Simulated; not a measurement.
Settings and field gradients in TiO2 with carbon replacing Ti

Cell: a supercell of TiO2 (space group Pbcn) built from a Materials Project structure (computed, not necessarily an observed phase), with all atoms left at the host's positions.

Space group C2 (No. 5); a = 13.3806, b = 11.0392, c = 9.0907 Å, β = 132.80°.

| site | Wyckoff | site symmetry | x | y | z |
| --- | --- | --- | --- | --- | --- |
| C | 2a | 2 | 0.5000 | 0.2115 | 0.0000 |
| Ti2 | 2b | 2 | 0.0000 | 0.2115 | 0.5000 |
| Ti3 | 2a | 2 | 0.5000 | 0.7115 | 0.0000 |
| Ti4 | 2b | 2 | 0.5000 | 0.2115 | 0.5000 |
| Ti5 | 4c | 1 | 0.2500 | 0.2885 | 0.0000 |
| Ti6 | 4c | 1 | 0.2500 | 0.7885 | 0.5000 |
| Ti9 | 4c | 1 | 0.2500 | 0.0385 | 0.7500 |
| Ti11 | 4c | 1 | 0.2500 | 0.5385 | 0.7500 |
| Ti13 | 4c | 1 | 0.5000 | 0.9615 | 0.2500 |
| Ti14 | 4c | 1 | 0.0000 | 0.9615 | 0.7500 |
| O17 | 4c | 1 | 0.1657 | 0.1841 | 0.5514 |
| O18 | 4c | 1 | 0.6657 | 0.1841 | 0.0514 |
| O19 | 4c | 1 | 0.6657 | 0.1841 | 0.5514 |
| O20 | 4c | 1 | 0.6657 | 0.6841 | 0.0514 |
| O21 | 4c | 1 | 0.5843 | 0.3159 | 0.2200 |
| O22 | 4c | 1 | 0.0843 | 0.3159 | 0.7200 |
| O23 | 4c | 1 | 0.5843 | 0.8159 | 0.2200 |
| O24 | 4c | 1 | 0.5843 | 0.3159 | 0.7200 |
| O33 | 4c | 1 | 0.4157 | 0.0659 | 0.8014 |
| O34 | 4c | 1 | 0.4157 | 0.5659 | 0.3014 |
| O35 | 4c | 1 | 0.9157 | 0.0659 | 0.8014 |
| O36 | 4c | 1 | 0.4157 | 0.0659 | 0.3014 |
| O37 | 4c | 1 | 0.3343 | 0.9341 | 0.9700 |
| O38 | 4c | 1 | 0.8343 | 0.9341 | 0.4700 |
| O39 | 4c | 1 | 0.3343 | 0.4341 | 0.9700 |
| O40 | 4c | 1 | 0.3343 | 0.9341 | 0.4700 |

One atom of each set is listed; the run and its k-mesh use a cell of 48 atoms with edges of 8.67, 8.67, 8.67 Å.

Reference run. All values are calculated (DFT, PBE, plane waves and PAW, scalar-relativistic, 420 eV cutoff, Γ-centred 3×3×3 k-points, Fermi–Dirac smearing 0.01 eV), not measured.

It gives V_zz (10²¹ V/m²) C 0.36 (η 0.46), O21 17.53 (η 0.27), Ti5 3.41 (η 0.25), among others. Each of these runs changes the input as listed (caps on SCF iterations aside):

A. kpoints.mp_grid.grid: [3, 3, 3] → [0, 3, 3]
B. hamiltonian.pseudopotentials: {kind: paw} → {kind: paw, source: jth}

(1) How does each run end, and how far do the gradients move?

Results:

(1) 

```tsv
run	C V_zz (η)	O21 V_zz (η)	Ti5 V_zz (η)	largest change of a gradient tensor, all atoms	note
A	–	–	–	–	refused: invalid value for `kpoints.mp_grid.grid`: each dimension must be in 1..=255
B	0.38 (0.45)	17.47 (0.26)	3.60 (0.26)	0.19	converged; another set of PAW files; cutoff taken 1380 eV
```

Run B moves a gradient tensor by up to 0.19, on Ti5 (V_zz from 3.41 to 3.60); against its own size the tensor moves most on C among sites above 0.3 (by 0.02, V_zz from 0.36 to 0.38). Run A holds a mesh with a zero.

On the reference run: The defect repeats with the cell of 48 atoms, so it feels its images: sites between two images don't show the values beside a lone defect, and zeros or small values of η there can come from the images' arrangement. O and Ti carry a gradient in the pure host already, so the values there aren't the defect's effect alone. With a gap of 0.6 eV on this mesh, small gradients can still move by 0.1 × 10²¹ V/m² or more as the k-mesh gets denser. The neighbours have not yet relaxed around the defect (largest force 2.8 eV/Å), so a real crystal will differ.
